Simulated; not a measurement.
A plane-wave DFT run (scalar-relativistic PAW potentials unless the input names others): input and command.

```yaml
crystal:
  lattice:
    - [1.8473006562, 1.0665395311, 4.6115250083]
    - [-1.8473006562, 1.0665395311, 4.6115250083]
    - [0.0, -2.1330790623, 4.6115250083]
  atoms:
    - { symbol: In, position: [0.5, 0.5, 0.5] }
    - { symbol: Hg, position: [0.0, 0.0, 0.0] }
basis:
  ecutwfc: "33.1 Ry"
kpoints:
  mp_grid: { grid: [12, 12, 12] }
hamiltonian:
  xc: pbesol
scf:
  occupations: { method: gaussian, width: 0.1 }
  mixing: { algorithm: anderson, beta: 0.7, ndim: 2 }
output:
  forces: true
  eigenvalues: true
  stress: true
```

```bash
dft run input.yaml --threads 1 --pin off --max-ram 2560MiB --backend cpu --events-out ev --progress --plain --runs-dir out
```

Abridged log:
```
Basis set: ecut = 450.34844237 eV, 1185 PW (Γ), exchange–correlation on 72×72×72 points (8 copies of the dense FFT grid, shifted against one another)
Bands: 21, of which v1, the nominal top of the filled ones, is band 17 counted from 1 (16 counted from 0)
Symmetry: 12 space group operations
k-points: 189 of 1728
SCF iter   1: F=—  HF=-19193.427750 eV  |F-HF|=—  |Δ(HF+E_count)|=         —  Δρ=3.35e-3  dr2=7.70e-3  ethr=1.77e-3  ⟨swp⟩=6.0  Hψ=17364  notcnv=0
SCF iter   2: F=—  HF=-19193.425293 eV  |F-HF|=—  |Δ(HF+E_count)|=   2.46e-3  Δρ=9.41e-4  dr2=6.85e-4  ethr=2.33e-5  ⟨swp⟩=2.0  Hψ=7708  notcnv=0  κ⁻¹=1.0e0(r=1)
SCF iter   3: F=—  HF=-19193.425146 eV  |F-HF|=—  |Δ(HF+E_count)|=   1.47e-4  Δρ=4.57e-4  dr2=1.97e-4  ethr=2.07e-6  ⟨swp⟩=1.0  Hψ=3881  notcnv=0  κ⁻¹=1.0e0(r=1)
SCF iter   4: F=—  HF=-19193.425099 eV  |F-HF|=—  |Δ(HF+E_count)|=   4.71e-5  Δρ=1.33e-4  dr2=1.55e-5  ethr=5.96e-7  ⟨swp⟩=2.7  Hψ=6063  notcnv=0  defer=2  κ⁻¹=1.0e0(r=1)
SCF iter   5: F=—  HF=-19193.425098 eV  |F-HF|=—  |Δ(HF+E_count)|=   1.02e-6  Δρ=6.85e-5  dr2=3.51e-6  ethr=4.71e-8  ⟨swp⟩=1.2  Hψ=3920  notcnv=0  defer=2  κ⁻¹=1.0e0(r=1)
SCF iter   6: F=—  HF=-19193.425099 eV  |F-HF|=—  |Δ(HF+E_count)|=   3.08e-7  Δρ=2.27e-5  dr2=2.73e-7  ethr=1.06e-8  ⟨swp⟩=2.0  Hψ=4263  notcnv=0  defer=2  κ⁻¹=1.0e0(r=1)
SCF iter   7: F=-19193.425099 eV  HF=-19193.425099 eV  |F-HF|=2.84e-9  |Δ(HF+E_count)|=   2.14e-8  Δρ=9.75e-6  dr2=4.77e-8  ethr=3.03e-10  ⟨swp⟩=6.6  Hψ=15641  notcnv=0
SCF 1 converged in 7 iterations: F = -19193.425099 eV  dr2 = 4.77e-8
SCF converged after 7 iterations
Stability not checked: this state was not tested for a lower state beside it, because the mixer in use, unlike msr1, does not test its closes by its own steps (another_mixer; see scf.mixing.algorithm and scf.lower_state_search)
Free energy (F): -19193.425099 eV
Harris-Foulkes:  -19193.425099 eV  (|F-HF|=2.84e-9)
Internal energy: -19193.420749 eV  (E = F + TS)
E sigma→0 (E₀):  -19193.422924 eV
Entropy (-TS):   -0.004349 eV (-2.175 meV/atom)
Fermi energy:    10.914731 eV
--- Forces (eV/Å), atoms counted from 1 ---
  atom   1  In     0.00000000     0.00000000     0.00000000
  atom   2  Hg     0.00000000     0.00000000     0.00000000
--- Stress (GPa, compression-positive) ---
       -3.021364       0.000000       0.000000
        0.000000      -3.021364       0.000000
        0.000000       0.000000      -3.738527
  P = ⅓ Tr σ = -3.2604 GPa (-32.604 kbar)
```

Apart from outputs and empty bands, the input differs from a reference run on usual settings in basis.ecutwfc: 420 → "33.1 Ry"; scf.mixing.algorithm: not typed → "anderson"; scf.mixing.beta: not typed → 0.7; scf.mixing.ndim: not typed → 2. The reference, at the same geometry (not necessarily relaxed), gave pressure -3.26 GPa, largest force 0.000 eV/Å, no gap on the mesh. This run converged in 7 SCF iterations (reference: 7) with an energy at zero smearing 0.65 meV/atom below the reference's, pressure -3.26 GPa, largest force 0.000 eV/Å, no gap on the mesh.

Time: 8.7 s on 1 thread of Arm Neoverse V2, on a shared host, peak memory 0.47 GiB.